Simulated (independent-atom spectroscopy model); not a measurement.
# Li₂ZnGeO₄: calculated X-ray and electron spectroscopy data

Density 3.948 g/cm³ (from a DFT-relaxed cell); formula mass 216 g/mol; mass fractions Li 6.4 %, Zn 30.3 %, Ge 33.6 %, O 29.7 %.

**Electron backscattering and penetration.** Monte Carlo simulation with 6000 electron tracks, free-atom Dirac elastic cross sections and the Joy-Luo stopping power; no straggling, secondaries or channelling.

Beam tilt 0° from the normal.

```csv
beam (keV),backscatter coefficient,mean exit energy / beam energy,depth holding 99 % of tracks (nm),median deposition depth (nm),radius holding 90 % of exits (nm)
5,0.23,0.65,230,78,120
25,0.23,0.64,3300,1100,2000
50,0.23,0.64,11000,3600,6700
```

**Microprobe k-ratios.** Simulated microprobe data: single-scattering Monte Carlo (8000 tracks, Dirac elastic cross sections, Joy-Luo stopping), k-ratios against notional pure-element standards, absorption on the way out, no fluorescence or Coster-Kronig feeding. H to Be give no line. Absorption of lines under 1 keV comes from tables that are poor there, so their k-ratios are uncertain by tens of per cent; lines near an edge of the matrix are ill-defined too.

Beam 15 keV at normal incidence, take-off angle 40°.

| line | mass share (%) | k-ratio | k / mass fraction | escaping fraction | mean depth (nm) |
| --- | --- | --- | --- | --- | --- |
| Zn Kα | 30.3 | 0.273 | 0.90 | 0.99 | 250 |
| Ge Lα | 33.6 | 0.182 | 0.54 | 0.43 | 470 |
| O Kα | 29.7 | 0.169 | 0.57 | 0.33 | 490 |

Of two timed runs behind this (inputs of 16 atoms), the shorter took 0.45 s of wall time and the longer 1.7 s, on one thread of Intel Xeon at 2.6 GHz (Ice Lake). The hosts were shared with other jobs.
